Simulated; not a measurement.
The system is InGaP2.

```
In Ga P
1.0
     2.02737    1.17050    6.63434
    -2.02737    1.17050    6.63434
     0.00000   -2.34101    6.63434
In Ga P
1 1 2
Direct
  0.49975 0.49975 0.49975
  0.99978 0.99978 0.99978
  0.37004 0.37004 0.37004
  0.88043 0.88043 0.88043
```

The cell comes from a database or a generator and needn't be the stable form of this composition.

Base run:

| Item | Value |
| --- | --- |
| Program | unnamed code |
| Functional | LDA |
| Potentials or basis | all-electron LAPW, scalar-relativistic |
| Cutoff | 250 eV (chosen from the basis error) |
| Basis error allowed | 0.002 eV/atom |
| k mesh | 8 × 8 × 8 |
| Occupations | fermi-dirac, width 0.05 eV |
| Spin | no spin polarisation |

Its results: band gap on the k mesh 0.36 eV, direct; pressure -4.4 GPa; largest force 0.071 eV/Å.

Problem. The run is repeated on the same cell with these changes: functional from LDA to r2SCAN. What comes out?

Solution. Band gap on the k mesh 0.95 eV, direct; pressure -1.9 GPa; largest force 0.049 eV/Å.

r2SCAN gives the wider gap, since meta-GGAs in the generalised Kohn-Sham scheme recover part of the derivative discontinuity.

Caveats: spin-orbit coupling is left out, which moves the levels of the heavy elements.

Wall time of the runs with 4 atoms in the input: LDA band structure, 50 s; r2SCAN band structure, 61 s. They ran on 2 threads of Intel Xeon at 2.7 GHz. Launch command: `dft run input.yaml --threads 2 --pin off --max-ram 6144MiB --backend cpu --events-out ev --progress --plain --runs-dir out`. This isn't a like-for-like benchmark. The hosts were shared, so the times are rough. The program was a development build.
